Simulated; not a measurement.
## Two inputs for V2O5

This input was run with an electronic-structure code:

```yaml
crystal:
  lattice:
    - [11.48, 0.0, 0.0]
    - [0.0, 4.36, 0.0]
    - [0.0, 0.0, 3.555]
  atoms:
    - { symbol: V, position: [0.1485850958, 0.1147995334, -0.0185846059] }
    - { symbol: V, position: [0.3514149042, 0.8852004666, 0.4814153941] }
    - { symbol: V, position: [0.8514149042, 0.1147995334, -0.0185846059] }
    - { symbol: V, position: [0.6485850958, 0.8852004666, 0.4814153941] }
    - { symbol: O, position: [0.0, 0.0019547175, -0.0185447231] }
    - { symbol: O, position: [0.5, 0.9980452825, 0.4814552769] }
    - { symbol: O, position: [0.1449535368, 0.4780946994, 0.9814237374] }
    - { symbol: O, position: [0.3550464632, 0.5219053006, 0.4814237374] }
    - { symbol: O, position: [0.8550464632, 0.4780946994, 0.9814237374] }
    - { symbol: O, position: [0.6449535368, 0.5219053006, 0.4814237374] }
    - { symbol: O, position: [0.1807985506, 0.0061183264, 0.4814332301] }
    - { symbol: O, position: [0.3192014494, 0.9938816736, 0.9814332301] }
    - { symbol: O, position: [0.8192014494, 0.0061183264, 0.4814332301] }
    - { symbol: O, position: [0.6807985506, 0.9938816736, 0.9814332301] }
kpoints:
  mp_grid: { grid: [2, 5, 5] }
scf:
  occupations: { method: fermi_dirac, width: 0.02 }
  lower_state_search: "off"
  algorithm: direct_min
hamiltonian:
  xc: pbe
  pseudopotentials: { kind: paw }
output:
  forces: true
  stress: true
  populations: true
  efg:
    quadrupole_moments_barn: { V: -0.052, O: -0.02558 }
    contact_densities: true
  write_density: true
  write_potential: true
  elf: true
  volumetric_format: npy
basis:
  ecutrho_ratio: 12
```

It converged. Of its output the block on the nuclei alone is shown, without the SCF iterations, energies, forces and stress (one atom of each set):

```
--- PAW observables at the nuclei: V_zz in 10²¹ V/m², potentials from the cell's mean, atoms counted from 1 ---
  atom   1  V  V_zz =    -0.718558   η = 0.7115   by run symmetry: allowed   C_q = +0.9035 MHz
            electrostatic potential = -2685.302490 V   contact ρ = 66017.872136 e/Å³
  atom   5  O  V_zz =    -5.913439   η = 0.0078   by run symmetry: allowed   C_q = +3.6576 MHz
            electrostatic potential = -620.183198 V   contact ρ = 2158.794796 e/Å³
  atom   7  O  V_zz =    -1.199893   η = 0.6799   by run symmetry: allowed   C_q = +0.7422 MHz
            electrostatic potential = -620.174808 V   contact ρ = 2162.272726 e/Å³
  atom  11  O  V_zz =    -5.018526   η = 0.6991   by run symmetry: allowed   C_q = +3.1041 MHz
            electrostatic potential = -620.106518 V   contact ρ = 2157.424384 e/Å³
```

Question: Can these gradients be trusted, and how do they compare with a run on standard settings?

Answer: They agree with the standard run. Against the standard input the change is `scf.lower_state_search`: not typed → off; `basis.ecutrho_ratio`: not typed → 12; `scf.algorithm`: not typed → direct_min. A site carries the number of its first atom; V_zz in 10²¹ V/m².

```json
{"site": "V", "atom": "1", "V_zz standard": "-0.72", "η standard": "0.72", "V_zz here": "-0.72", "η here": "0.71"}
{"site": "O5", "atom": "5", "V_zz standard": "-5.91", "η standard": "0.01", "V_zz here": "-5.91", "η here": "0.01"}
{"site": "O7", "atom": "7", "V_zz standard": "-1.20", "η standard": "0.68", "V_zz here": "-1.20", "η here": "0.68"}
{"site": "O11", "atom": "11", "V_zz standard": "-5.02", "η standard": "0.70", "V_zz here": "-5.02", "η here": "0.70"}
```

No V_zz moves by more than 0.01.

Run times: of two timed runs behind this (inputs of 14 atoms), the shorter took 26 s of wall time and the longer 52 s, on 4 threads of Intel Xeon at 2.7 GHz. Launch command: `dft run input.yaml --threads 4 --pin off --max-ram 8192MiB --backend cpu --events-out ev --progress --plain --runs-dir out`. The hosts were shared with other jobs. The program was a development build.
